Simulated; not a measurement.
# Calculated with an electronic-structure code: BaBrF, relaxation

Launch command:

```bash
dft run input.yaml --threads 1 --pin off --max-ram 2560MiB --backend cpu --events-out ev --progress --plain --runs-dir out
```

The input file (plane waves):

```yaml
crystal:
  lattice:
    - [4.521375, 0.0, 0.0]
    - [0.0, 4.521375, 0.0]
    - [0.0, 0.0, 7.463078]
  atoms:
    - { symbol: Ba, position: [0.25, 0.25, 0.1911] }
    - { symbol: Ba, position: [0.75, 0.75, 0.8089] }
    - { symbol: Br, position: [0.25, 0.25, 0.6497] }
    - { symbol: Br, position: [0.75, 0.75, 0.3503] }
    - { symbol: F, position: [0.75, 0.25, 0.0] }
    - { symbol: F, position: [0.25, 0.75, 0.0] }
  symmetry: { tolerance: 0.0003 }
kpoints:
  mp_grid: { grid: [4, 4, 3], shift: [0, 0, 0] }
magnetization:
  spin_polarized: false
scf:
  occupations: { method: cold, width: 0.026 }
hamiltonian:
  pseudopotentials: { kind: paw }
  xc: pbe
  dispersion: d3bj
basis:
  ecutwfc: 420
output:
  forces: true
  stress: true
  eigenvalues: true
relax:
  max_steps: 40
  cell: {}
```

Origin of the cell: a database entry, scaled a little.

Output (shortened):

```
Pseudopotentials: kind: paw
Pseudopotential: Ba, paw, valence charge 10, recommended cutoff 420 eV (normal), Ba.paw
Pseudopotential: Br, paw, valence charge 7, recommended cutoff 420 eV (normal), Br.paw
Pseudopotential: F, paw, valence charge 7, recommended cutoff 420 eV (normal), F.paw
Functional definition: PBE
  exchange = pbe_x(kappa = kappa, mu = beta*pi^2/3)
  correlation = pbe_c(beta = beta)
Crystal: 6 atoms, lattice volume = 152.566 Å³
Basis set: ecut = 420 eV, 2985 PW (Γ), exchange–correlation on 64×64×100 points (8 copies of the dense FFT grid, shifted against one another)
Bands: 30, of which v1, the nominal top of the filled ones, is band 24 counted from 1 (23 counted from 0)
Symmetry: 16 space group operations
Space group: P4/nmm (ITA 129), of the structure as read, at distance tolerance 1.6e-3 Å
[… 7 lines left out …]
Initial density: superposition of atomic densities (neutral atoms: chi_scale 0, normalization atom), corrected by the library's trained network
Functional: x = pbe(κ = 0.804, μ = 0.219515), c = pbe(β = 0.066725)
SCF iter   1: F=—  HF=-19096.606727 eV  Δρ=7.88e-4  dr2=7.86e-4
SCF iter   2: F=—  HF=-19096.608525 eV  S|Δr|=    0.00e0  Δρ=7.97e-4  dr2=6.46e-4  defer=9
SCF iter   3: F=—  HF=-19096.608540 eV  S|Δr|=    0.00e0  Δρ=3.56e-4  dr2=1.25e-4  defer=9
SCF iter   4: F=—  HF=-19096.608800 eV  S|Δr|=    0.00e0  Δρ=9.11e-5  dr2=6.60e-6  defer=9
SCF iter   5: F=—  HF=-19096.608917 eV  S|Δr|=    0.00e0  Δρ=3.95e-5  dr2=2.18e-6  defer=9
SCF iter   6: F=—  HF=-19096.608917 eV  S|Δr|=    0.00e0  Δρ=1.27e-5  dr2=2.90e-7  defer=9
SCF iter   7: F=-19096.608917 eV  HF=-19096.608917 eV  S|Δr|=    0.00e0  Δρ=2.77e-6  dr2=1.51e-8
relax step   1: F+E_penalty+E_count = -19096.608917 eV  Δ(F+E_penalty+E_count) = +0.000e0 eV  max|allowed force component| = 5.116e-2 eV/Å  Δτ_max = 0.0000 Å  P = -0.266 GPa  Ω = 152.566 Å³ […]
relax step   2: F+E_penalty+E_count = -19096.613252 eV  Δ(F+E_penalty+E_count) = -4.335e-3 eV  max|allowed force component| = 2.592e-2 eV/Å  Δτ_max = 0.0164 Å  P = +0.050 GPa  Ω = 151.111 Å³ […]
relax step   3: F+E_penalty+E_count = -19096.613371 eV  Δ(F+E_penalty+E_count) = -1.190e-4 eV  max|allowed force component| = 4.048e-2 eV/Å  Δτ_max = 0.0106 Å  P = +0.110 GPa  Ω = 151.057 Å³ […]
relax step   4: F+E_penalty+E_count = -19096.613502 eV  Δ(F+E_penalty+E_count) = -1.308e-4 eV  max|allowed force component| = 3.349e-3 eV/Å  Δτ_max = 0.0042 Å  P = +0.022 GPa  Ω = 151.277 Å³ […]
relax step   5: F+E_penalty+E_count = -19096.613467 eV  Δ(F+E_penalty+E_count) = +3.471e-5 eV  max|allowed force component| = 1.211e-3 eV/Å  Δτ_max = 0.0008 Å  P = -0.004 GPa  Ω = 151.365 Å³ […]
relax step   6: F+E_penalty+E_count = -19096.612229 eV  Δ(F+E_penalty+E_count) = +1.238e-3 eV  max|allowed force component| = 1.230e-3 eV/Å  Δτ_max = 0.0000 Å  P = -0.020 GPa  Ω = 151.365 Å³  stress off target by 3.05e-2 GPa […]
SCF 6 converged in 5 iterations: F = -19096.612229 eV  dr2 = 4.31e-11
basis re-selected at this cell: Δ(F+E_penalty+E_count) = +1.238e-3 eV, ΔP = -0.015 GPa vs the last step (what re-selecting the basis moved, of the pressure what is left beyond the Pulay corre […]
SCF converged after 5 iterations
Stability not checked: this state was not tested for a lower state beside it, because cold or Methfessel-Paxton smearing, or corrected tetrahedra, fill the levels in a way that the test cannot read (fill_not_monotonic; […]
Free energy (F): -19096.612229 eV
Harris-Foulkes:  -19096.612229 eV  (|F-HF|=6.55e-11)
Internal energy: -19096.612229 eV  (E = F + TS)
E sigma→0 (E₀):  -19096.612229 eV
Fermi energy:    7.301264 eV
--- Per-component energies (eV) ---
  E_band       = -162.239937
  E_kinetic    = 1020.764608
  E_local      = -2523.858311  (includes V_loc(G=0)·N_el)
  E_nonlocal   = 401.000548
  E_hartree    = 927.439290
  E_xc         = -1029.242035
  E_vxc        = -688.627502  (∫ρ·V_xc dr)
  E_paw        = -15345.496105  (= ΣΔE_a)
  E_vpaw       = -226.402103  (= ΣTr[D̂ρ^β])
  E_aug_tail   = 0.004126  (compensation charges beyond the density's cutoff)
  E_ewald      = -2545.944347
  E_disp       = -1.280006  (pairwise vdW)
  E_smearing   = -0.000000  (= −TS)
  Σ components = -19096.612229   (vs F -19096.612229, Δ=0.00e0)
--- Forces (eV/Å), atoms counted from 1 ---
  atom   1  Ba    -0.000000     0.000000    -0.001003
  atom   2  Ba     0.000000     0.000000     0.001003
  atom   3  Br     0.000000     0.000000     0.001230
  atom   4  Br    -0.000000     0.000000    -0.001230
  atom   5  F      0.000000     0.000000    -0.000000
  atom   6  F     -0.000000     0.000000     0.000000
  max |Σ_I F_I| component: 0.00e0 eV/Å
--- Stress (GPa, compression-positive) ---
       -0.030486       0.000000      -0.000000
        0.000000      -0.030486       0.000000
       -0.000000       0.000000       0.002268
  P = ⅓ Tr σ = -0.0196 GPa (-0.196 kbar)
--- Relaxed structure (5 steps of the walk, 5 accepted, 1 SCFs on fresh bases) ---
  F+E_penalty+E_count = -19096.612229 eV   max|allowed force component| = 1.230e-3 eV/Å   (the final SCF, on the basis selected at the relaxed cell)
  cell:  # Å, volume = 151.3654 Å³
    - [4.495942, 0.0, 0.0]
    - [0.0, 4.495942, 0.0]
    - [0.0, 0.0, 7.488334]
  atoms:
    - { symbol: Ba, position: [0.250000, 0.250000, 0.192877] }
    - { symbol: Ba, position: [0.75, 0.75, 0.807123] }
    - { symbol: Br, position: [0.250000, 0.250000, 0.646435] }
    - { symbol: Br, position: [0.75, 0.75, 0.353565] }
    - { symbol: F, position: [0.75, 0.250000, 0.0] }
    - { symbol: F, position: [0.250000, 0.75, 0.0] }
```

Caveats: the relaxation held the start's symmetry, so the end may be a saddle point.

It ran for 26 s on 1 thread of Arm Neoverse V1, on a shared host, peak memory 0.4 GiB, from the program's own first density.
